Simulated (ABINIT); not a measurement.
CaSi2 in ABINIT: convergence with pawecutdg

Input of the first run (pawecutdg 19.6); the others differ in this setting and in those tied to it:

File run.abi:

```
# Pseudopotentials
pp_dirpath "./"
pseudos "Ca.LDA_PW-JTH.xml, Si.LDA_PW-JTH.xml"

# Structure
acell 10.8183235743 10.8183235743 10.8183235743
rprim
     0.3352304505     0.1935453908     0.9220416079
    -0.3352304505     0.1935453908     0.9220416079
     0.0000000000    -0.3870907816     0.9220416079
ntypat 2
znucl 20 14
natom 3
typat 1 2 2
xred
     0.0000000000     0.0000000000     0.0000000000
     0.1968395500     0.1968395500     0.1968395500
     0.8031604500     0.8031604500     0.8031604500

# Plane-wave basis
ecut 19.0
pawecutdg 19.6

# k points
kptopt 1
ngkpt 8 8 8
nshiftk 1
shiftk 0.0 0.0 0.0

# Exchange and correlation
ixc 7

# Bands and occupations
nband 13
occopt 4
tsmear 0.1 eV

# SCF cycle
nstep 100
tolvrs 1.0e-9

# Output
iomode 3
prtwf 0
prtden 0
prteig 0
prtebands 0
enunit 1
```

Potentials or basis: JTH PAW LDA v2.0.

The run is started by

```console
$ abinit run.abi > log 2>&1
```

The cell is a database's computed one.

Hardware: 1 thread of Intel(R) Xeon(R) Platinum 8259CL CPU @ 2.50GHz (Skylake/Cascade Lake), on a shared host.

```csv
pawecutdg,energy less the tightest run (meV/atom),SCF cycles,CPU time (s),peak memory (GiB)
19.6,0.04,14,130,0.15
22.8,0.02,14,130,0.15
28.5,-0.02,14,150,0.16
34.2,0.00,15,180,0.17
41.8,-0.01,15,150,0.18
51.3,0.00,15,220,0.2
62.7,0.00,15,160,0.23
```

Against the tightest run, the energy stays within 1 meV/atom from 19.6 on. The tightest run that finished is the yardstick and may itself not be fully converged.
